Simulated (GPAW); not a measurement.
Crystal: CdSe (Cadmoselite).

```
Cd Se
1.0
     4.30000    0.00000    0.00000
    -2.15000    3.72391    0.00000
     0.00000    0.00000    7.02000
Cd Se
2 2
Direct
  0.66667 0.33333 0.50000
  0.33333 0.66667 0.00000
  0.66667 0.33333 0.88500
  0.33333 0.66667 0.38500
```

```yaml
Program: GPAW 26.7.0
Task: relaxation of cell and atoms
Functional: r2SCAN
Potentials_or_basis: GPAW PAW data sets (gpaw-data 1.2.1)
Cutoff: 600 eV
Basis: pw
k_mesh: 5 × 5 × 3
Occupations: fermi-dirac, width 0.05 eV
Spin: no spin polarisation
```

At the start: pressure 1.5 GPa; volume 28.10 Å³/atom.

**Question.** Where does the relaxation end?

**Answer.** Over 5 steps the energy falls by 8.0 meV/atom and the volume is 28.82 Å³/atom (+2.6 %); space group P6_3mc (No. 186, to 0.05 Å).

The path:
```csv
step,energy change (eV),largest force (eV/Å),pressure (GPa),volume (Å³)
1,0.0000,0.2835,1.48,112.41
2,-0.0081,0.2429,1.29,112.72
3,-0.0310,0.0208,0.27,114.66
4,-0.0311,0.0160,0.24,114.72
5,-0.0319,0.0108,-0.02,115.30
```

Final structure:
```
Cd Se
1.0
     4.34595    0.00000    0.00000
    -2.17298    3.76371    0.00000
     0.00000    0.00000    7.04886
Cd Se
2 2
Direct
  0.66667 0.33333 0.50381
  0.33333 0.66667 0.00381
  0.66667 0.33333 0.88110
  0.33333 0.66667 0.38110
```

Caveat: the real-space grid changes only in steps as the cell moves; the PAW data sets were made with another functional, which shifts forces and pressure a little.

The r2SCAN cell relaxation behind this (4 atoms in its input) took 7.6 min (wall time) on one thread of Arm Neoverse V2. The host was shared, so the time is rough.
